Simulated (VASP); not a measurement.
# MgO2 (Pa-3) in VASP: electric field gradients with PBE

Aim: the electric field gradients of MgO2 with PBE.

Everything below comes from runs of VASP 6.6.1. Logs are shortened: lines on timing, memory, paths and dates and some standing lists are left out, and cuts for length are marked.

## Step 1: The crystal as given

The structure is cubic, space group Pa-3 (No. 205). Conventional cell: a = 4.895 Å, b = 4.895 Å, c = 4.895 Å, α = 90.00°, β = 90.00°, γ = 90.00°. Mg (site symmetry -3) is surrounded by 6 O at 2.11 Å. Around O (site symmetry 3) lie 1 O at 1.50 Å.

The cell is a database's computed one.

## Step 2: Electric field gradients, PBE

The input, INCAR:

```
PREC = Accurate ; ENCUT = 520
EDIFF = 1E-8 ; ISMEAR = 0
SIGMA = 0.01 ; LREAL = F
LASPH = T ; NELM = 80
ALGO = Normal ; ISIF = 2
LWAVE = F ; LCHARG = F
GGA = PE ; LEFG = T
NBANDS = 40
```

The input, KPOINTS:

```
Automatic mesh
0
Gamma
  6 6 6
```

The input, POSCAR:

```
MgO2
1.0
    4.8954281272      0.0000000000      0.0000000000
    0.0000000000      4.8954281272      0.0000000000
    0.0000000000      0.0000000000      4.8954281272
Mg O
4 8
Direct
    0.0000000000      0.5000000000      0.5000000000
    0.5000000000      0.5000000000      0.0000000000
    0.5000000000      0.0000000000      0.5000000000
    0.0000000000      0.0000000000      0.0000000000
    0.4114959624      0.0885040376      0.9114959624
    0.0885040376      0.9114959624      0.4114959624
    0.9114959624      0.4114959624      0.0885040376
    0.5885040376      0.5885040376      0.5885040376
    0.4114959624      0.4114959624      0.4114959624
    0.0885040376      0.5885040376      0.9114959624
    0.9114959624      0.0885040376      0.5885040376
    0.5885040376      0.9114959624      0.0885040376
```

Potentials or basis: VASP PAW PBE potentials, release 64 (Mg, O).

The run is started by

```console
cat potpaw_PBE.64/Mg/POTCAR potpaw_PBE.64/O/POTCAR > POTCAR
mpirun -np 1 vasp_std > vasp.out
```

OUTCAR:

```text
PREC = Accurate
   ENCUT = 520
   EDIFF = 1E-8
   ISMEAR = 0
   LREAL = F
   LASPH = T
   NELM = 80
   ISIF = 2
   GGA = PE

 ion  position               nearest neighbor table
   1  0.000  0.500  0.500-   7 2.11  10 2.11   8 2.11   9 2.11   6 2.11  11 2.11   2 3.46   3 3.46
                             4 3.46   2 3.46   4 3.46   3 3.46   4 3.46   4 3.46   2 3.46   3 3.46
   2  0.500  0.500  0.000-   8 2.11   9 2.11   5 2.11   7 2.11  10 2.11  12 2.11   1 3.46   3 3.46
                             4 3.46   1 3.46   3 3.46   3 3.46   4 3.46   3 3.46   1 3.46   4 3.46
   3  0.500  0.000  0.500-   5 2.11  12 2.11   8 2.11   9 2.11  11 2.11   6 2.11   1 3.46   2 3.46
                             4 3.46   2 3.46   4 3.46   1 3.46   2 3.46   2 3.46   1 3.46   4 3.46
   4  0.000  0.000  0.000-   6 2.11  11 2.11   7 2.11  10 2.11   5 2.11  12 2.11   1 3.46   2 3.46
                             3 3.46   1 3.46   3 3.46   1 3.46   2 3.46   1 3.46   2 3.46   3 3.46
   5  0.411  0.089  0.911-  12 1.50   3 2.11   4 2.11   2 2.11
   6  0.089  0.911  0.411-  11 1.50   4 2.11   1 2.11   3 2.11
   7  0.911  0.411  0.089-  10 1.50   1 2.11   4 2.11   2 2.11
   8  0.589  0.589  0.589-   9 1.50   2 2.11   3 2.11   1 2.11
   9  0.411  0.411  0.411-   8 1.50   2 2.11   3 2.11   1 2.11
  10  0.089  0.589  0.911-   7 1.50   1 2.11   4 2.11   2 2.11
  11  0.911  0.089  0.589-   6 1.50   4 2.11   1 2.11   3 2.11
  12  0.589  0.911  0.089-   5 1.50   3 2.11   4 2.11   2 2.11

  LATTYP: Found a simple cubic cell.
 ALAT       =     4.8954281272

  Lattice vectors:

 A1 = (   4.8954281272,   0.0000000000,   0.0000000000)
 A2 = (   0.0000000000,   4.8954281272,   0.0000000000)
 A3 = (   0.0000000000,   0.0000000000,   4.8954281272)

Analysis of symmetry for initial positions (statically):
=====================================================================
 Subroutine PRICEL returns:
 Original cell was already a primitive cell.

 Routine SETGRP: Setting up the symmetry group for a
 simple cubic supercell.

 Subroutine GETGRP returns: Found 24 space group operations
 (whereof  6 operations were pure point group operations)
 out of a pool of 48 trial point group operations.

The static configuration has the point symmetry S_6 .
 The point group associated with its full space group is T_h .

Analysis of symmetry for dynamics (positions and initial velocities):
=====================================================================
 Subroutine PRICEL returns:
 Original cell was already a primitive cell.

 Routine SETGRP: Setting up the symmetry group for a
 simple cubic supercell.

 Subroutine GETGRP returns: Found 24 space group operations
 (whereof  6 operations were pure point group operations)
 out of a pool of 48 trial point group operations.

The dynamic configuration has the point symmetry S_6 .
 The point group associated with its full space group is T_h .

 Subroutine INISYM returns: Found 24 space group operations
 (whereof  6 operations are pure point group operations),
 and found     1 'primitive' translations

----------------------------------------------------------------------------------------

                                     Primitive cell

  volume of cell :     117.3200

  direct lattice vectors                    reciprocal lattice vectors
     4.895428127  0.000000000  0.000000000     0.204272226  0.000000000  0.000000000
     0.000000000  4.895428127  0.000000000     0.000000000  0.204272226  0.000000000
     0.000000000  0.000000000  4.895428127     0.000000000  0.000000000  0.204272226

  length of vectors
     4.895428127  4.895428127  4.895428127     0.204272226  0.204272226  0.204272226

  position of ions in fractional coordinates (direct lattice)
     0.000000000  0.500000000  0.500000000
     0.500000000  0.500000000  0.000000000
     0.500000000  0.000000000  0.500000000
     0.000000000  0.000000000  0.000000000
     0.411495962  0.088504038  0.911495962
     0.088504038  0.911495962  0.411495962
     0.911495962  0.411495962  0.088504038
     0.588504038  0.588504038  0.588504038
     0.411495962  0.411495962  0.411495962
     0.088504038  0.588504038  0.911495962
     0.911495962  0.088504038  0.588504038
     0.588504038  0.911495962  0.088504038

  ion indices of the primitive-cell ions
   primitive index   ion index
                 1           1
                 2           2
                 3           3
                 4           4
                 5           5
                 6           6
                 7           7
                 8           8
                 9           9
                10          10
                11          11
                12          12

----------------------------------------------------------------------------------------

 KPOINTS: Automatic mesh

[... 69 lines left out ...]
   NSW    =      0    number of steps for IOM
   IBRION =     -1    ionic relax: 0-MD 1-quasi-New 2-CG
   NFREE  =      0    steps in history (QN), initial steepest desc. (CG)
   ISIF   =      2    stress and relaxation
   ISYM   =      2    0-nonsym 1-usesym 2-fastsym
   POTIM  = 0.5000    time-step for ionic-motion
   TEBEG  =    0.0;   TEEND  =   0.0 temperature during run
   PSTRESS=    0.0 pullay stress
   NELECT =      56.0000    total number of electrons
   NUPDOWN=      -1.0000    fix difference up-down
   EMIN   =  10.00;   EMAX   =-10.00  energy-range for DOS
   EFERMI =   0.00;   METHOD = LEGACY
   ISMEAR =     0;   SIGMA  =   0.01  broadening in eV -4-tet -1-fermi 0-gaus
   EFERMI_NEDOS =   21; number of points for ismear=-14 and -15
   IALGO  =     38    algorithm
   IMIX   =      4    mixing-type and parameters
     AMIX     =   0.40;   BMIX     =  1.00
     AMIX_MAG =   1.60;   BMIX_MAG =  1.00
  volume/ion in A,a.u.               =       9.78        65.98
  Fermi-wavevector in a.u.,A,eV,Ry     =   1.279421  2.417755 22.271625  1.636918
  Thomas-Fermi vector in A             =   2.411907
   LORBIT       =      0    0 simple, 1 ext, 2 COOP (PROOUT), +10 PAW based schemes
   GGA     = PE    functional components
   LHFCALC =     F    Hartree Fock is set to
   AEXX    =    0.0000 exact exchange contribution
   IVDW    =     0    specifies the selected vdW correction
   LEPSILON=     F    determine dielectric tensor
   LRPA    =     F    only Hartree local field effects (RPA)
 non-spin polarized calculation
 Gauss-broadening in eV      SIGMA  =   0.01
  energy-cutoff  :      520.00
  volume of cell :      117.32
 maximum number of plane-waves:      3184
   NGX = 19   NGY = 19   NGZ = 19

 number of electron      56.0000035 magnetization

 Free energy of the ion-electron system (eV)
  ---------------------------------------------------
  ext. energy  EPLUGINS =         0.00000000
  ---------------------------------------------------
  free energy    TOTEN  =       -66.27767201 eV

  energy without entropy =      -66.27767201  energy(sigma->0) =      -66.27767201

 E-fermi :   2.7975     XC(G=0): -10.5784

 val. band max:        2.6707625337   @ k =   0.0000   0.0000   0.0000
 cond. band min:       6.5150128679   @ k =   0.3333   0.1667   0.1667
 fundamental gap:      3.8442503342
 Fermi energy:         2.7975299665

 k-point     1 :       0.0000    0.0000    0.0000
  band No.  band energies     occupation
      1     -18.2932      2.00000
      2     -17.5645      2.00000
      3     -17.5645      2.00000
      4     -17.5645      2.00000
      5     -12.0244      2.00000
      6     -12.0244      2.00000
[... 1021 lines left out ...]
     39      13.5211      0.00000
     40      13.5211      0.00000

------------------------ aborting loop because EDIFF is reached ----------------------------------------

  FORCE on cell =-STRESS in cart. coord.  units (eV):
  Direction    XX          YY          ZZ          XY          YZ          ZX
  --------------------------------------------------------------------------------------
  -------------------------------------------------------------------------------------
  Total       -0.2141022     -0.2141022     -0.2141022      0.0000000      0.0000000     -0.0000000
  in kB       -2.9238808     -2.9238808     -2.9238808      0.0000000      0.0000000     -0.0000000
  external PRESSURE =      -2.9238808 kB  Pullay stress =       0.0000000 kB

 VOLUME and BASIS-vectors are now :
 -----------------------------------------------------------------------------
  energy-cutoff  :      520.00
  volume of cell :      117.32
      direct lattice vectors                 reciprocal lattice vectors
     4.895428127  0.000000000  0.000000000     0.204272226  0.000000000  0.000000000
     0.000000000  4.895428127  0.000000000     0.000000000  0.204272226  0.000000000
     0.000000000  0.000000000  4.895428127     0.000000000  0.000000000  0.204272226

 POSITION                                       TOTAL-FORCE (eV/Angst)
 -----------------------------------------------------------------------------------
      0.00000      2.44771      2.44771        -0.000000      0.000000      0.000000
      2.44771      2.44771      0.00000        -0.000000      0.000000      0.000000
      2.44771      0.00000      2.44771        -0.000000      0.000000      0.000000
      0.00000      0.00000      0.00000        -0.000000      0.000000      0.000000
      2.01445      0.43327      4.46216        -0.094226      0.094226     -0.094226
      0.43327      4.46216      2.01445         0.094226     -0.094226     -0.094226
      4.46216      2.01445      0.43327        -0.094226     -0.094226      0.094226
      2.88098      2.88098      2.88098         0.094226      0.094226      0.094226
      2.01445      2.01445      2.01445        -0.094226     -0.094226     -0.094226
      0.43327      2.88098      4.46216         0.094226      0.094226     -0.094226
      4.46216      0.43327      2.88098        -0.094226      0.094226      0.094226
      2.88098      4.46216      0.43327         0.094226     -0.094226      0.094226
 -----------------------------------------------------------------------------------
    total drift:                                0.000000     -0.000000     -0.000000

  FREE ENERGIE OF THE ION-ELECTRON SYSTEM (eV)
  ---------------------------------------------------
  free  energy   TOTEN  =       -66.2776720081 eV

  energy  without entropy=      -66.2776720081  energy(sigma->0) =      -66.27767201

 Electric field gradients (V/A^2)
---------------------------------------------------------------------
 ion       V_xx      V_yy      V_zz      V_xy      V_xz      V_yz
---------------------------------------------------------------------
   1      -0.000    -0.000    -0.000    -0.929     0.929    -0.929
   2      -0.000     0.000    -0.000    -0.929    -0.929     0.929
   3      -0.000     0.000    -0.000     0.929    -0.929    -0.929
   4      -0.000     0.000    -0.000     0.929     0.929     0.929
   5       0.000     0.000    -0.000  -149.816   149.816  -149.816
   6      -0.000     0.000     0.000  -149.816  -149.816   149.816
   7       0.000     0.000     0.000   149.816  -149.816  -149.816
   8       0.000     0.000    -0.000   149.816   149.816   149.816
   9      -0.000     0.000     0.000   149.816   149.816   149.816
  10       0.000     0.000     0.000   149.816  -149.816  -149.816
  11       0.000     0.000     0.000  -149.816  -149.816   149.816
  12       0.000     0.000     0.000  -149.816   149.816  -149.816
---------------------------------------------------------------------

 Electric field gradients after diagonalization (V/A^2)
 (convention: |V_zz| > |V_xx| > |V_yy|)
----------------------------------------------------------------------
 ion       V_xx      V_yy      V_zz     asymmetry (V_yy - V_xx)/ V_zz
----------------------------------------------------------------------
   1      -0.929    -0.929     1.857       0.000
   2      -0.929    -0.929     1.857       0.000
   3      -0.929    -0.929     1.857       0.000
   4      -0.929    -0.929     1.857       0.000
   5    -149.816  -149.816   299.632       0.000
   6    -149.816  -149.816   299.632       0.000
   7    -149.816  -149.816   299.632       0.000
   8    -149.816  -149.816   299.632       0.000
   9    -149.816  -149.816   299.632       0.000
  10    -149.816  -149.816   299.632       0.000
  11    -149.816  -149.816   299.632       0.000
  12    -149.816  -149.816   299.632       0.000
----------------------------------------------------------------------

           NMR quadrupolar parameters

 Cq : quadrupolar parameter    Cq=e*Q*V_zz/h
 eta: asymmetry parameters     (V_yy - V_xx)/ V_zz
 Q  : nuclear electric quadrupole moment in mb (millibarn)
----------------------------------------------------------------------
 ion       Cq(MHz)       eta       Q (mb)
----------------------------------------------------------------------
   1       0.004       0.000       1.000
   2       0.004       0.000       1.000
   3       0.004       0.000       1.000
   4       0.004       0.000       1.000
   5       0.725       0.000       1.000
   6       0.725       0.000       1.000
   7       0.725       0.000       1.000
   8       0.725       0.000       1.000
   9       0.725       0.000       1.000
  10       0.725       0.000       1.000
  11       0.725       0.000       1.000
  12       0.725       0.000       1.000
----------------------------------------------------------------------
```

Wall time 2.4 min (1 thread of Intel Xeon Platinum 8259CL at 2.50GHz (Skylake/Cascade Lake), shared host); peak memory 0.24 GiB.

What came out:

```
Free energy            : -66.2777 eV
Pressure               : -0.3 GPa
Largest force          : 0.163 eV/Å
Band gap on the k mesh : 3.84 eV, indirect (least direct gap 3.95 eV)
```

Forces in eV/Å, atoms in the order of the input:
```
Mg   0.000  0.000  0.000
Mg   0.000  0.000  0.000
Mg   0.000  0.000  0.000
Mg   0.000  0.000  0.000
O   -0.094  0.094 -0.094
O    0.094 -0.094 -0.094
O   -0.094 -0.094  0.094
O    0.094  0.094  0.094
O   -0.094 -0.094 -0.094
O    0.094  0.094 -0.094
O   -0.094  0.094  0.094
O    0.094 -0.094  0.094
```

Levels at points of the mesh, in eV from the valence-band top:
```csv
k point,band 26,band 27,band 28,band 29,band 30,band 31
"(0.00, 0.00, 0.00)",-0.46,0.00,0.00,4.47,4.47,4.47
"(0.50, 0.00, 0.00)",-0.68,-0.12,-0.12,3.90,3.90,4.37
"(0.50, 0.50, 0.00)",-0.48,-0.48,-0.48,4.13,4.13,4.13
"(0.50, 0.50, 0.50)",-0.54,-0.54,-0.54,4.42,4.42,4.42
```

Electric field gradients, principal values (V/Å²):
```tsv
atom	Vxx	Vyy	Vzz
1 Mg	-0.929	-0.929	1.857
2 Mg	-0.929	-0.929	1.857
3 Mg	-0.929	-0.929	1.857
4 Mg	-0.929	-0.929	1.857
5 O	-149.816	-149.816	299.632
6 O	-149.816	-149.816	299.632
7 O	-149.816	-149.816	299.632
8 O	-149.816	-149.816	299.632
9 O	-149.816	-149.816	299.632
10 O	-149.816	-149.816	299.632
11 O	-149.816	-149.816	299.632
12 O	-149.816	-149.816	299.632
```

A k mesh can miss the band edges. Expect the measured gap to be larger: semilocal functionals such as PBE lack the derivative discontinuity.
